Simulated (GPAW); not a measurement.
PtS in GPAW: the effect of functional

Crystal: PtS.

```
Pt S
1.0
     3.49446    0.00000    0.00000
     0.00000    3.49446    0.00000
     0.00000    0.00000    6.11629
Pt S
2 2
Cartesian
  0.0000 1.7472 0.0000
  1.7472 0.0000 3.0581
  0.0000 0.0000 1.5291
  0.0000 0.0000 4.5872
```

The cell comes from a database or a generator and needn't be the stable form of this composition.

Alike in all runs:

- Program: GPAW 26.7.0
- Task: dielectric tensor
- Cutoff: 500 eV
- Basis: pw
- k mesh: 6 × 6 × 3
- Occupations: fermi-dirac, width 0.001 eV
- Spin: no spin polarisation

```tsv
functional	potentials or basis	gap on the mesh (eV)	dielectric constant (mean)
PBEsol	PAW data sets generated in the run's folder for this functional	0.34	14.69
LDA	the program's PAW data sets (release 1.2.1) made for this functional	0.30	15.06
AM05	PAW data sets generated in the run's folder for this functional	?	?
RPBE	the program's PAW data sets (release 1.2.1) made for this functional	0.41	13.30
```

Problem. What does the run with functional AM05 give?

Solution. gap on the mesh 0.34 eV; dielectric constant 14.24 mean.

Caveats: the gap is small at this level, which inflates the dielectric constant; the long-wavelength limit can be off by several per cent where d states take part; spin-orbit coupling is left out, which moves the levels of the heavy elements; an odd mesh through Γ misses points on the zone boundary, where band edges often lie.

Runs at the PBE level aren't shown here.

Timing: 4 timed runs behind this (inputs of 4 atoms) took 3.8 to 4.5 min of wall time each, on one thread of Intel Xeon at 2.5 GHz (Skylake/Cascade Lake). The hosts were shared with other jobs.
